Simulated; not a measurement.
CuNi under changes of volume

One of the cells (10.826 Å³/atom); the others are scaled copies at fixed shape and fractional positions:

```
Cu Ni
1.0
     1.23899    0.71533    4.07152
    -1.23899    0.71533    4.07152
     0.00000   -1.43066    4.07152
Cu Ni
1 1
Direct
  0.00000 0.00000 0.00000
  0.50000 0.50000 0.50000
```

The cell comes from a database or a generator and needn't be the stable form of this composition.

| Quantity | Value |
| --- | --- |
| Program | unnamed code |
| Functional | LDA |
| Potentials or basis | all-electron LAPW, scalar-relativistic |
| Cutoff | 317 eV (chosen from the basis error) |
| Basis error allowed | 0.001 eV/atom |
| k mesh | 12 × 12 × 12 |
| Occupations | fermi-dirac, width 0.05 eV |
| Spin | collinear spin, ferromagnetic start |
| Starting moments | [0.6, 1.0] μB |

| volume (Å³/atom) | energy over the lowest point (meV/atom) | pressure (GPa) |
| --- | --- | --- |
| 10.176 | 2.63 | 4.5 |
| 10.393 | 0.00 | -0.4 |
| 10.609 | 3.65 | -4.8 |
| 10.826 | 12.84 | -8.6 |
| 11.042 | ? | ? |
| 11.259 | 45.30 | -15.0 |
| 11.475 | 67.54 | -17.7 |

Task: What does the run at 11.042 Å³/atom give?

Result: Energy over the lowest point 26.92 meV/atom; pressure -12.0 GPa.

Worked out: A Birch-Murnaghan fit of order 3 (a polynomial in V^(-2/3)) to the other rows has its minimum at 10.37 Å³/atom with B0 = V·E''(V) = 223 GPa and B' = 4.8 at fixed shape and positions, which overstates the stiffness. It gives 26.86 meV/atom at 11.042 Å³/atom, against the run's 26.92, and -dE/dV = -12.1 GPa, against -12.0.

Energies are extrapolated to zero smearing.

Caveats: the starting moments weren't kept.

Timing: 7 timed runs behind this (LDA single point; inputs of 2 atoms) needed 41 to 47 s of wall time each (median 44 s), on 2 threads of Intel Xeon Platinum 8488C (Sapphire Rapids). Launch command: `dft run input.yaml --threads 2 --pin off --max-ram 6144MiB --backend cpu --events-out ev --progress --plain --runs-dir out`. The hosts were shared, and the program was a development build.
